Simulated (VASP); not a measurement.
# GaAs (P6_3mc) in VASP: a series of runs

The runs below take GaAs through relaxation of cell and atoms, with PBE.

Program: VASP 6.6.1. These are calculated values, not measurements. Logs are shortened: lines on timing, memory, paths and dates and some standing lists are left out, and cuts for length are marked.

## Step 1: The structure

It takes space group P6_3mc (No. 186, hexagonal). Conventional cell: a = 3.994 Å, b = 3.994 Å, c = 6.586 Å, α = 90.00°, β = 90.00°, γ = 120.00°. As (site symmetry 3m) has 4 Ga at 2.45 to 2.46 Å as nearest neighbours. Ga (site symmetry 3m) has 4 As at 2.45 to 2.46 Å as nearest neighbours.

Measurements of this composition are mostly on another form, of space group No. 216.

## Step 2: Relaxation of cell and atoms, PBE

INCAR

```
ALGO     = Normal         # electronic algorithm
EDIFF    = 1E-7           # SCF threshold, eV
EDIFFG   = -0.02          # ionic threshold
ENCUT    = 980            # plane-wave cutoff, eV
GGA      = PE             # functional
IBRION   = 2              # ionic algorithm
ISIF     = 3              # what is computed and relaxed
ISMEAR   = -1             # smearing method
LASPH    = T              # aspherical terms in the spheres
LCHARG   = F              # write CHGCAR
LREAL    = F              # projectors in reciprocal space
LWAVE    = F              # write WAVECAR
NELM     = 80             # most SCF steps
NSW      = 40             # ionic steps
PREC     = Accurate       # precision mode
SIGMA    = 0.05           # smearing width, eV
```

KPOINTS

```
k-points
0
Gamma
  8 8 4
```

POSCAR

```
GaAs
1.0
    3.9935904432      0.0000000000      0.0000000000
   -1.9967952216      3.4585507761      0.0000000000
    0.0000000000      0.0000000000      6.5861091900
As Ga
2 2
Direct
    0.6666666667      0.3333333333      0.8740159000
    0.3333333333      0.6666666667      0.3740159000
    0.6666666667      0.3333333333      0.4999841000
    0.3333333333      0.6666666667      0.9999841000
```

Potentials or basis: VASP PAW PBE potentials, release 64 (As, Ga_h).

On the command line:

```sh
$ cat potpaw_PBE.64/As/POTCAR potpaw_PBE.64/Ga_h/POTCAR > POTCAR
$ mpirun -np 1 vasp_std > vasp.out
```

OUTCAR:

```text
EDIFF = 1E-7
   EDIFFG = -0.02
   ENCUT = 980
   GGA = PE
   IBRION = 2
   ISIF = 3
   ISMEAR = -1
   LASPH = T
   LREAL = F
   NELM = 80
   NSW = 40
   PREC = Accurate

 ion  position               nearest neighbor table
   1  0.667  0.333  0.874-   4 2.45   4 2.45   4 2.45   3 2.46
   2  0.333  0.667  0.374-   3 2.45   3 2.45   3 2.45   4 2.46
   3  0.667  0.333  0.500-   2 2.45   2 2.45   2 2.45   1 2.46
   4  0.333  0.667  1.000-   1 2.45   1 2.45   1 2.45   2 2.46

  LATTYP: Found a hexagonal cell.
 ALAT       =     3.9935904432
 C/A-ratio  =     1.6491699096

  Lattice vectors:

 A1 = (   3.9935904432,   0.0000000000,   0.0000000000)
 A2 = (  -1.9967952216,   3.4585507761,   0.0000000000)
 A3 = (   0.0000000000,   0.0000000000,   6.5861091900)

Analysis of symmetry for initial positions (statically):
=====================================================================
 Subroutine PRICEL returns:
 Original cell was already a primitive cell.

 Routine SETGRP: Setting up the symmetry group for a
 hexagonal supercell.

 Subroutine GETGRP returns: Found 12 space group operations
 (whereof  6 operations were pure point group operations)
 out of a pool of 24 trial point group operations.

The static configuration has the point symmetry C_3v.
 The point group associated with its full space group is C_6v.

Analysis of symmetry for dynamics (positions and initial velocities):
=====================================================================
 Subroutine PRICEL returns:
 Original cell was already a primitive cell.

 Routine SETGRP: Setting up the symmetry group for a
 hexagonal supercell.

 Subroutine GETGRP returns: Found 12 space group operations
 (whereof  6 operations were pure point group operations)
 out of a pool of 24 trial point group operations.

The dynamic configuration has the point symmetry C_3v.
 The point group associated with its full space group is C_6v.

 Subroutine INISYM returns: Found 12 space group operations
 (whereof  6 operations are pure point group operations),
 and found     1 'primitive' translations

----------------------------------------------------------------------------------------

                                     Primitive cell

  volume of cell :      90.9676

  direct lattice vectors                    reciprocal lattice vectors
     3.993590443  0.000000000  0.000000000     0.250401240  0.144569223  0.000000000
    -1.996795222  3.458550776  0.000000000     0.000000000  0.289138447  0.000000000
     0.000000000  0.000000000  6.586109190     0.000000000  0.000000000  0.151834713

  length of vectors
     3.993590443  3.993590443  6.586109190     0.289138447  0.289138447  0.151834713

  position of ions in fractional coordinates (direct lattice)
     0.666666667  0.333333333  0.874015900
     0.333333333  0.666666667  0.374015900
     0.666666667  0.333333333  0.499984100
     0.333333333  0.666666667  0.999984100

  ion indices of the primitive-cell ions
   primitive index   ion index
                 1           1
                 2           2
                 3           3
                 4           4

----------------------------------------------------------------------------------------

 KPOINTS: k-points

Automatic generation of k-mesh.
 Grid dimensions read from file:
 generate k-points for:    8    8    4

 Generating k-lattice:

  Cartesian coordinates                     Fractional coordinates (reciprocal lattice)
     0.031300155  0.018071153  0.000000000     0.125000000  0.000000000  0.000000000
     0.000000000  0.036142306  0.000000000     0.000000000  0.125000000  0.000000000
     0.000000000  0.000000000  0.037958678     0.000000000  0.000000000  0.250000000

  Length of vectors
     0.036142306  0.036142306  0.037958678

  Shift w.r.t. Gamma in fractional coordinates (k-lattice)
     0.000000000  0.000000000  0.000000000

 Subroutine IBZKPT returns following result:
 ===========================================

 Found     30 irreducible k-points:

 Following reciprocal coordinates:
            Coordinates               Weight
  0.000000  0.000000  0.000000      1.000000
  0.125000  0.000000  0.000000      6.000000
  0.250000  0.000000  0.000000      6.000000
  0.375000  0.000000  0.000000      6.000000
  0.500000  0.000000  0.000000      3.000000
  0.125000  0.125000  0.000000      6.000000
[... 16 lines left out ...]
  0.250000  0.000000  0.500000      6.000000
  0.375000  0.000000  0.500000      6.000000
 [... further k-points ...]
   k-points           NKPTS =     30   k-points in BZ     NKDIM =     30   number of bands    NBANDS=     22
   number of dos      NEDOS =    301   number of ions     NIONS =      4
   total plane-waves  NPLWV = 123480
   dimension x,y,z NGX =    42 NGY =   42 NGZ =   70
   dimension x,y,z NGXF=    84 NGYF=   84 NGZF=  140
   ions per type =               2   2
   NGX,Y,Z   is equivalent  to a cutoff of  17.48, 17.48, 17.67 a.u.
   NGXF,Y,Z  is equivalent  to a cutoff of  34.97, 34.97, 35.34 a.u.
 SYSTEM =  unknown system
   PREC   = accura    normal or accurate (medium, high low for compatibility)
   ISTART =      0    job   : 0-new  1-cont  2-samecut
   ICHARG =      2    charge: 1-file 2-atom 10-const
   ISPIN  =      1    spin polarized calculation?
   LNONCOLLINEAR =      F non collinear calculations
   LSORBIT =      F    spin-orbit coupling
   LASPH  =      T    aspherical Exc in radial PAW
   ENCUT  =  980.0 eV  72.03 Ry    8.49 a.u.  10.19 10.19 16.81*2*pi/ulx,y,z
   NELM   =     80;   NELMIN=  2; NELMDL= -5     # of ELM steps
   EDIFF  = 0.1E-06   stopping-criterion for ELM
   LREAL  =      F    real-space projection
   EDIFFG = -.2E-01   stopping-criterion for IOM
   NSW    =     40    number of steps for IOM
   IBRION =      2    ionic relax: 0-MD 1-quasi-New 2-CG
   NFREE  =      1    steps in history (QN), initial steepest desc. (CG)
   ISIF   =      3    stress and relaxation
   ISYM   =      2    0-nonsym 1-usesym 2-fastsym
   POTIM  = 0.5000    time-step for ionic-motion
   TEBEG  =    0.0;   TEEND  =   0.0 temperature during run
   PSTRESS=    0.0 pullay stress
   NELECT =      36.0000    total number of electrons
   NUPDOWN=      -1.0000    fix difference up-down
   EMIN   =  10.00;   EMAX   =-10.00  energy-range for DOS
   EFERMI =   0.00;   METHOD = LEGACY
   ISMEAR =    -1;   SIGMA  =   0.05  broadening in eV -4-tet -1-fermi 0-gaus
   EFERMI_NEDOS =   21; number of points for ismear=-14 and -15
   IALGO  =     38    algorithm
   IMIX   =      4    mixing-type and parameters
     AMIX     =   0.40;   BMIX     =  1.00
     AMIX_MAG =   1.60;   BMIX_MAG =  1.00
  volume/ion in A,a.u.               =      22.74       153.47
  Fermi-wavevector in a.u.,A,eV,Ry     =   1.201933  2.271323 19.655549  1.444642
  Thomas-Fermi vector in A             =   2.337728
   LORBIT       =      0    0 simple, 1 ext, 2 COOP (PROOUT), +10 PAW based schemes
   GGA     = PE    functional components
   LHFCALC =     F    Hartree Fock is set to
   AEXX    =    0.0000 exact exchange contribution
   IVDW    =     0    specifies the selected vdW correction
   LEPSILON=     F    determine dielectric tensor
   LRPA    =     F    only Hartree local field effects (RPA)
 conjugate gradient relaxation of ions
 non-spin polarized calculation
  energy-cutoff  :      980.00
  volume of cell :       90.97
 maximum number of plane-waves:      6363
 NGX is ok and might be reduce to    42
   NGX = 21   NGY = 21   NGZ = 33

--------------------------------------- Ionic step        1  -------------------------------------------

 number of electron      36.0000003 magnetization

 Free energy of the ion-electron system (eV)
  ---------------------------------------------------
  ext. energy  EPLUGINS =         0.00000000
  ---------------------------------------------------
  free energy    TOTEN  =       -16.46007608 eV

  energy without entropy =      -16.46001781  energy(sigma->0) =      -16.46004695

 E-fermi :   4.8416     XC(G=0):  -9.5024

 val. band max:        4.5849108109   @ k =   0.0000   0.0000   0.0000
 cond. band min:       5.0603054502   @ k =   0.0000   0.0000   0.0000
 fundamental gap:      0.4753946393
 Fermi energy:         4.8416033016

 k-point     1 :       0.0000    0.0000    0.0000
  band No.  band energies     occupation
      1     -10.3692      2.00000
      2     -10.2913      2.00000
      3     -10.2883      2.00000
      4     -10.2883      2.00000
      5     -10.2760      2.00000
      6     -10.2760      2.00000
[... 14 lines left out ...]
     21       8.0635      0.00000
     22       8.0635      0.00000
[... 635 lines left out ...]
 POSITION                                       TOTAL-FORCE (eV/Angst)
 -----------------------------------------------------------------------------------
      2.03729      1.17623      5.86776        -0.000000     -0.000000      0.017343
     -0.00000      2.35246      2.51055        -0.000000     -0.000000      0.017343
      2.03729      1.17623      3.35786         0.000000      0.000000     -0.017343
     -0.00000      2.35246      0.00065        -0.000000      0.000000     -0.017343
 -----------------------------------------------------------------------------------
    total drift:                               -0.000000     -0.000000     -0.000676

  FREE ENERGIE OF THE ION-ELECTRON SYSTEM (eV)
  ---------------------------------------------------
  free  energy   TOTEN  =       -16.4907518548 eV

  energy  without entropy=      -16.4898952978  energy(sigma->0) =      -16.49032358

--------------------------------------- Ionic step        3  -------------------------------------------

 number of electron      35.9999997 magnetization

 Free energy of the ion-electron system (eV)
  ---------------------------------------------------
  ext. energy  EPLUGINS =         0.00000000
  ---------------------------------------------------
  free energy    TOTEN  =       -16.49521760 eV

  energy without entropy =      -16.49465446  energy(sigma->0) =      -16.49493603

 E-fermi :   4.2613     XC(G=0):  -9.3102

 val. band max:        4.1584863255   @ k =   0.0000   0.0000   0.0000
 cond. band min:       4.3161598312   @ k =   0.0000   0.0000   0.0000
 fundamental gap:      0.1576735057
 Fermi energy:         4.2613228337

 k-point     1 :       0.0000    0.0000    0.0000
  band No.  band energies     occupation
      1     -10.7069      2.00000
      2     -10.6422      2.00000
      3     -10.6393      2.00000
      4     -10.6393      2.00000
      5     -10.6287      2.00000
      6     -10.6287      2.00000
[... 14 lines left out ...]
     21       7.6364      0.00000
     22       7.6364      0.00000
[... 597 lines left out ...]
 POSITION                                       TOTAL-FORCE (eV/Angst)
 -----------------------------------------------------------------------------------
      2.02629      1.16988      5.83749        -0.000000     -0.000000      0.010502
     -0.00000      2.33975      2.49771         0.000000     -0.000000      0.010502
      2.02629      1.16988      3.34022        -0.000000      0.000000     -0.010502
     -0.00000      2.33975      0.00044        -0.000000      0.000000     -0.010502
 -----------------------------------------------------------------------------------
    total drift:                                0.000000      0.000000     -0.000218

  FREE ENERGIE OF THE ION-ELECTRON SYSTEM (eV)
  ---------------------------------------------------
  free  energy   TOTEN  =       -16.4952175976 eV

  energy  without entropy=      -16.4946544612  energy(sigma->0) =      -16.49493603

 reached required accuracy - stopping structural energy minimisation
```

It took 12 min on 1 thread of AMD EPYC 7R43 (Zen 3), shared host; peak memory 0.42 GiB.

Results:

| Property | Result |
| --- | --- |
| Free energy | -16.4952 eV |
| Relaxed volume | 23.75 Å³/atom |
| Relaxed cell | a = 4.053 Å, b = 4.053 Å, c = 6.680 Å, α = 90.00°, β = 90.00°, γ = 120.00° |
| Space group after relaxing (to 0.05 Å) | P6_3mc (No. 186) |
| Energy gained by relaxing | 8.8 meV/atom |
| Ionic steps | 3 |
| Pressure after relaxing | 0.0 GPa |
| Largest force after relaxing | 0.011 eV/Å |
| Band gap on the k mesh | 0.16 eV, direct |

Forces in eV/Å, atoms in the order of the input:
```
As   0.000  0.000  0.011
As   0.000  0.000  0.011
Ga   0.000  0.000 -0.011
Ga   0.000  0.000 -0.011
```

Step by step:
```csv
step,energy change (eV),largest force (eV/Å),pressure (GPa),volume (Å³)
1,0.0000,0.0153,2.92,90.97
2,-0.0307,0.0173,-0.88,96.54
3,-0.0351,0.0105,0.00,95.00
```

Final structure:
```
As Ga
1.0
     4.05257    0.00000    0.00000
    -2.02629    3.50963    0.00000
     0.00000    0.00000    6.67956
As Ga
2 2
Direct
  0.66667 0.33333 0.87393
  0.33333 0.66667 0.37393
  0.66667 0.33333 0.50007
  0.33333 0.66667 0.00007
```

As with any semilocal functional, this PBE gap is likely too small.

## Step 3: Relaxation of cell and atoms, PBE

INCAR

```
PREC = Accurate
ENCUT = 600
EDIFF = 1E-6
ISMEAR = -1
SIGMA = 0.05
LREAL = False
LASPH = True
NELM = 80
ALGO = Normal
ISIF = 3
LWAVE = False
LCHARG = False
GGA = PE
IBRION = 2
NSW = 40
EDIFFG = -0.02
```

KPOINTS

```
regular mesh
0
Gamma
  8 8 4
```

POSCAR is that of step 2.

Potentials or basis: VASP PAW PBE potentials, release 54 (As, Ga_d).

On the command line:

```sh
$ cat potpaw_PBE.54/As/POTCAR potpaw_PBE.54/Ga_d/POTCAR > POTCAR
$ mpirun -np 1 vasp_std > vasp.out
```

It took 3.6 min on 1 thread of AMD EPYC 7R43 (Zen 3), shared host; peak memory 0.23 GiB.

Results (log left out):

```yaml
Free_energy: -16.4996 eV
Relaxed_volume: 23.76 Å³/atom
Relaxed_cell: a = 4.053 Å, b = 4.053 Å, c = 6.681 Å, α = 90.00°, β = 90.00°, γ = 120.00°
Space_group_after_relaxing_to_0.05_Å: P6_3mc (No. 186)
Energy_gained_by_relaxing: 8.9 meV/atom
Ionic_steps: 3
Pressure_after_relaxing: 0.0 GPa
Largest_force_after_relaxing: 0.010 eV/Å
Band_gap_on_the_k_mesh: 0.15 eV, direct
```

Forces on the atoms (eV/Å):
```
As   0.000  0.000  0.010
As   0.000  0.000  0.010
Ga   0.000  0.000 -0.010
Ga   0.000  0.000 -0.010
```

The path:
```
step  energy change (eV)  largest force (eV/Å)  pressure (GPa)  volume (Å³)
   1              0.0000                0.0149            2.89        90.97
   2             -0.0315                0.0176           -0.85        96.48
   3             -0.0354                0.0102           -0.02        95.05
```

Final structure:
```cif
data_structure
_symmetry_space_group_name_H-M 'P 1'
_symmetry_Int_Tables_number 1
_cell_length_a 4.0532
_cell_length_b 4.0532
_cell_length_c 6.6806
_cell_angle_alpha 90.000
_cell_angle_beta 90.000
_cell_angle_gamma 120.000
_cell_volume 95.05
loop_
_atom_site_label
_atom_site_type_symbol
_atom_site_fract_x
_atom_site_fract_y
_atom_site_fract_z
_atom_site_occupancy
As1 As 0.66667 0.33333 0.87393 1
As2 As 0.33333 0.66667 0.37393 1
Ga1 Ga 0.66667 0.33333 0.50007 1
Ga2 Ga 0.33333 0.66667 0.00007 1
```

Levels at points of the mesh, in eV from the valence-band top:
```tsv
k point	band 14	band 15	band 16	band 17	band 18	band 19	band 20	band 21	band 22
(0.00, 0.00, 0.00)	-1.18	-1.18	-0.18	0.00	0.00	0.15	0.61	3.48	3.48
(0.50, 0.00, 0.00)	-5.69	-3.89	-2.57	-2.27	-1.15	1.36	2.16	3.78	4.53
(0.00, 0.00, 0.50)	-4.18	-0.67	-0.67	-0.67	-0.67	1.30	1.30	4.27	4.27
(0.50, 0.00, 0.50)	-6.52	-2.10	-2.10	-1.97	-1.97	1.25	1.25	2.95	2.95
```

PBE gaps usually lie below the measured ones, often by a third to a half.

## Step 4: The reference run

An earlier run on the cell as given: functional PBEsol; potentials or basis VASP PAW PBE potentials, release 64 (As, Ga_d); cutoff 520 eV; k mesh 8 × 8 × 4; occupations fermi-dirac, width 0.05 eV; no spin polarisation.

* Pressure: -0.2 GPa
* Largest force: 0.007 eV/Å
* Band gap on the k mesh: 0.41 eV, direct

## Step 5: Summary

| task | level | potentials or basis | cell | cutoff (eV) | ladder | gap on the mesh (eV) | pressure (GPa) | relaxed volume (Å³/atom) | largest force (eV/Å) |
| --- | --- | --- | --- | --- | --- | --- | --- | --- | --- |
| relaxation of cell and atoms | PBE | VASP PAW PBE potentials, release 64 (As, Ga_h) | relaxed | 980 | - | 0.16 | 0.0 | 23.75 | 0.01 |
| relaxation of cell and atoms | PBE | VASP PAW PBE potentials, release 54 (As, Ga_d) | relaxed | 600 | - | 0.15 | 0.0 | 23.76 | 0.01 |
| single point | PBEsol | VASP PAW PBE potentials, release 64 (As, Ga_d) | as given | 520 | free | 0.41 | -0.2 | - | 0.01 |

Alike in all rows: no spin polarisation; k mesh 8 × 8 × 4; smearing fermi-dirac 0.05 eV.

Caveats: the PAW data sets were made with another functional, which shifts forces and pressure a little (some runs).

Absolute energies hang on the potentials; compare differences alone.
